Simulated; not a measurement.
Space group Pm-3m (No. 221). a = 3.499 Å, b = 3.499 Å, c = 3.499 Å, α = 90.00°, β = 90.00°, γ = 90.00°
```json
{"atom": "Sc", "site": "1b", "symmetry": "m-3m", "x": "0.5000", "y": "0.5000", "z": "0.5000"}
{"atom": "Hg", "site": "1a", "symmetry": "m-3m", "x": "0.0000", "y": "0.0000", "z": "0.0000"}
```

Equation of state of this ScHg structure (not necessarily the ground state), with shape and atoms relaxed at each volume where symmetry leaves them free. It has no gap at any of these volumes. The calculation used DFT r2SCAN, scalar-relativistic, plane waves, PAW.

Plane waves to 500 eV, a k mesh through Γ of 12×12×12 on the computed 2-atom cell and Gaussian smearing (0.10 eV); no spin polarisation.

| V (Å³/atom) | E − E(largest V) (meV/atom) | P (GPa) |
| --- | --- | --- |
| 20.128 | 3.91 | 6.13 |
| 20.771 | -13.81 | 2.80 |
| 21.413 | -19.15 | -0.03 |
| 22.055 | -13.99 | -2.43 |
| 22.698 | 0.00 | -4.44 |

Q: Fit a third-order Birch–Murnaghan equation to E(V).

A: V0 = 21.40 Å³/atom, B0 = 87 GPa, B0' = 4.6.

Spin-orbit coupling is left out, which matters for the bands of heavy elements.

Wall times with 2 atoms in the input, where recorded: r2SCAN single point (4 runs), 8.9 to 9.9 s each; r2SCAN cell relaxation, 38 s. They ran on one thread of Arm Neoverse V1. The times give a sense of scale, and aren't a controlled comparison. The hosts were shared, and the program was a development build.
